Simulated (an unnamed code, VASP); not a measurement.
## One calculation of CuO (Tenorite), two programs

Contents of INCAR:

```
  ALGO = Normal
  EDIFF = 1E-7
  ENCUT = 520
  GGA = CA
  ISIF = 2
  ISMEAR = -1
  LASPH = True
  LCHARG = False
  LREAL = False
  LWAVE = False
  NBANDS = 25
  NELM = 60
  PREC = Accurate
  SIGMA = 0.05
```

The input KPOINTS:

```
k-points
0
Gamma
  10 10 5
```

File POSCAR:

```
CuO
1.0
    2.3446500000     -1.7134000000      0.0000000000
    2.3446500000      1.7134000000      0.0000000000
   -0.8605543552      0.0000000000      5.0594363927
Cu O
2 2
Direct
    0.4968000000      0.0032000000      0.5000000000
    0.0032000000      0.4968000000      0.0000000000
    0.4056000000      0.5714000000      0.7537000000
    0.5714000000      0.4056000000      0.2537000000
```

The input input.yaml:

```yaml
crystal:
  lattice:
    - [2.34465, -1.7134, 0.0]
    - [2.34465, 1.7134, 0.0]
    - [-0.8605543552, 0.0, 5.0594363927]
  atoms:
    - { symbol: Cu, position: [0.4968, 0.0032, 0.5] }
    - { symbol: Cu, position: [0.0032, 0.4968, 0.0] }
    - { symbol: O, position: [0.4056, 0.5714, 0.7537] }
    - { symbol: O, position: [0.5714, 0.4056, 0.2537] }
hamiltonian:
  xc: lda
  pseudopotentials: { kind: paw }
kpoints:
  mp_grid: { grid: [10, 10, 5] }
scf:
  occupations: { method: fermi_dirac, width: 0.05 }
output:
  forces: true
  stress: true
  eigenvalues: true
```

Alike in both runs: task single point; functional LDA; k mesh 10 × 10 × 5; occupations fermi-dirac, width 0.05 eV; no spin polarisation.

```csv
,VASP,unnamed code
version,VASP 6.6.1,unnamed code
potentials or method,"VASP PAW LDA potentials, release 64 (Cu, O)",unnamed-code PAW
plane-wave cutoff (eV),520,420
valence electrons in the cell,34,50
```

VASP gave:

| Property | Result |
| --- | --- |
| gap on the k mesh at the Fermi level (eV) | none |
| pressure (GPa) | -8.8 |
| largest component of the traceless stress (GPa) | 3.29 |
| rms of the force components (eV/Å) | 0.428 |

Task: Which values does the unnamed code return?

Result: gap on the k mesh at the Fermi level (eV): none; pressure (GPa): -9.6; largest component of the traceless stress (GPa): 3.70; rms of the force components (eV/Å): 0.421.

Atom by atom the forces differ by 0.026 eV/Å (rms over components). A gap of «none» marks a metal or a gap that the smearing closes. The two sets of potentials don't hold the same shells in valence.

Caveats: the run has no spin polarisation; semilocal functionals often make such compounds metallic where correlation or magnetic order opens a gap, which also shifts bond lengths; the pressure holds a Pulay correction of +0.9 GPa for the finite cutoff (unnamed code); the PAW data sets come from PBE, with cores solved anew for the run's functional, which leaves a small shift of forces and pressure (unnamed code).

Cost of the runs:

- unnamed code: 14 s of wall time on 2 threads of an Intel Xeon at 2.5 GHz (Skylake/Cascade Lake), started by `dft run input.yaml --threads 2 --pin off --max-ram 5632MiB --backend cpu --events-out ev --progress --plain --runs-dir out`.

Each run was timed once on a shared host, so it is rough. A run may also have computed things that aren't shown. The unnamed code was a development build. These times show the scale of the cost.
